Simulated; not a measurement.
## GaN with Si replacing N: gradients before and after relaxing the atoms

Start: a supercell of GaN (wurtzite type, P6_3mc) built from a structure deposited in the COD (the entry's cell lengths or inner coordinates differ somewhat from later room-temperature determinations), with all atoms left at the host's positions.

Space group P3m1 (No. 156); a = 6.3600, c = 10.3320 Å, γ = 120.00°.

```
site  Wyckoff  site symmetry       x       y       z
 Ga1       1a            3m.  0.0000  0.0000  0.0000
 Ga2       1a            3m.  0.0000  0.0000  0.5000
 Ga3       3d            .m.  0.0000  0.5000  0.0000
 Ga4       3d            .m.  0.0000  0.5000  0.5000
 Ga9       3d            .m.  0.1667  0.8333  0.2500
Ga10       3d            .m.  0.1667  0.8333  0.7500
Ga15       1c            3m.  0.6667  0.3333  0.2500
Ga16       1c            3m.  0.6667  0.3333  0.7500
  Si       1a            3m.  0.0000  0.0000  0.1875
 N18       1a            3m.  0.0000  0.0000  0.6875
 N19       3d            .m.  0.0000  0.5000  0.1875
 N20       3d            .m.  0.0000  0.5000  0.6875
 N25       3d            .m.  0.1667  0.8333  0.4375
 N26       3d            .m.  0.1667  0.8333  0.9375
 N31       1c            3m.  0.6667  0.3333  0.4375
 N32       1c            3m.  0.6667  0.3333  0.9375
```

One atom of each set is listed.

Computed with an electronic-structure code: DFT, PBE, plane waves and PAW, scalar-relativistic, collinear spin, 420 eV cutoff, Γ-centred 4×4×2 k-points, Fermi–Dirac smearing 0.01 eV. Start moments as typed (μB): 1 on each Si, none on the rest.

The largest force at the start is 7.7 eV/Å. Relaxing the ions at fixed cell moves them by 0.366 Å at most (atom 1, Ga) and 0.114 Å rms.

```tsv
site	moved (Å)	first shell before	first shell after	V_zz before (10²¹ V/m²)	η before
Ga1	0.366	1 Si at 1.94 Å, 3 N at 1.95 Å	3 N at 1.94 Å, 1 Si at 2.18 Å	-11.96	0.00
Ga2	0.021	4 N at 1.94–1.95 Å	4 N at 1.94–1.95 Å	-0.59	0.00
Ga3	0.027	4 N at 1.94–1.95 Å	4 N at 1.94–1.96 Å	0.25	0.35
Ga4	0.060	4 N at 1.94–1.95 Å	4 N at 1.90–1.93 Å	-0.40	0.55
Ga9	0.211	3 N at 1.94–1.95 Å, 1 Si at 1.95 Å	3 N at 1.91–1.93 Å, 1 Si at 2.19 Å	-6.96	0.19
Ga10	0.077	4 N at 1.94–1.95 Å	4 N at 1.91–1.95 Å	-0.60	0.14
Ga15	0.023	4 N at 1.94–1.95 Å	4 N at 1.94 Å	-0.92	0.00
Si	0.122	4 Ga at 1.94–1.95 Å	4 Ga at 2.18–2.19 Å	-5.01	0.00
N19	0.011	4 Ga at 1.94–1.95 Å	4 Ga at 1.93–1.96 Å	1.08	0.59
N20	0.039	4 Ga at 1.94–1.95 Å	4 Ga at 1.90–1.93 Å	-0.065	0.76
N25	0.124	4 Ga at 1.94–1.95 Å	4 Ga at 1.91–1.94 Å	-0.43	0.82
N26	0.119	4 Ga at 1.94–1.95 Å	4 Ga at 1.91–1.94 Å	-0.61	0.25
```

**Question.** How do the gradients change?

**Answer.** 

| site | V_zz after | η after | change of V_zz |
| --- | --- | --- | --- |
| Ga1 | -2.38 | 0.00 | +9.58 |
| Ga2 | 1.33 | 0.00 | +1.92 |
| Ga3 | 1.61 | 0.71 | +1.36 |
| Ga4 | -1.34 | 0.71 | -0.94 |
| Ga9 | -2.88 | 0.03 | +4.08 |
| Ga10 | 1.72 | 0.23 | – |
| Ga15 | 0.87 | 0.00 | +1.79 |
| Si | -5.16 | 0.00 | -0.15 |
| N19 | 1.24 | 0.31 | – |
| N20 | -0.50 | 0.71 | – |
| N25 | -1.09 | 0.49 | -0.66 |
| N26 | -1.78 | 0.78 | -1.17 |

The largest change of V_zz along a kept axis is on Ga1, from -11.96 to -2.38. Small gradients that grow severalfold: Ga4 (-0.40 to -1.34), Ga3 (0.25 to 1.61). In per cent, |V_zz| changes by -80 to -59 on Ga, +3 on Si (all sites that start above 2). Where |V_zz| stays above 0.1 and the axes keep their order, η moves most on N26, from 0.25 to 0.78. On Ga9, Ga3 V_xx and V_yy change places (or their axes turn by over 50°), so the two values of η hide a larger change. V_zz changes sign on Ga15 (same axis), Ga2 (same axis), N18 (same axis), N31 (same axis) (not all in the table). On N19, Ga10, N20 the largest principal value lies along another axis in the second run, so the two V_zz can't be compared directly. The table leaves out 4 of the 16 sites, with |V_zz| up to 0.73; their tensors move by 0.72 at most along any direction. The statements above cover all sites. The host's own positions weren't relaxed first, so part of the change far from the defect can be the host's relaxation.

The defect repeats with the cell of 32 atoms, so it feels its images: sites between two images don't show the values beside a lone defect, and zeros or small values of η there can come from the images' arrangement. Ga and N carry a gradient in the pure host already, so the values there aren't the defect's effect alone. The defect cell has no gap above 0.1 eV on its mesh, so the values can hang on the smearing and the k-mesh. The start moments die out, and the run ends without spin.
Before: The cell keeps the host's lattice, and with the defect in it the PBE pressure is 19 GPa. The neighbours have not yet relaxed around the defect (largest force 7.7 eV/Å), so the values at and beside it are those of a strained start, not of the defect in a real crystal.
After: The relaxation keeps the site symmetry 3m of the start, so the impurity can move only along its axis; a distortion that would localise the partly filled state isn't explored. The cell keeps the host's lattice, and with the defect in it the PBE pressure is 16 GPa.

Run times: of two timed runs behind this (inputs of 32 atoms), the shorter took 63 s of wall time and the longer 3.4 min, on 4 threads of Arm Neoverse V1. Launch command: `dft run input.yaml --threads 4 --pin off --max-ram 8192MiB --backend cpu --events-out ev --progress --plain --runs-dir out`. The machines were shared with other jobs. The program was a development build.
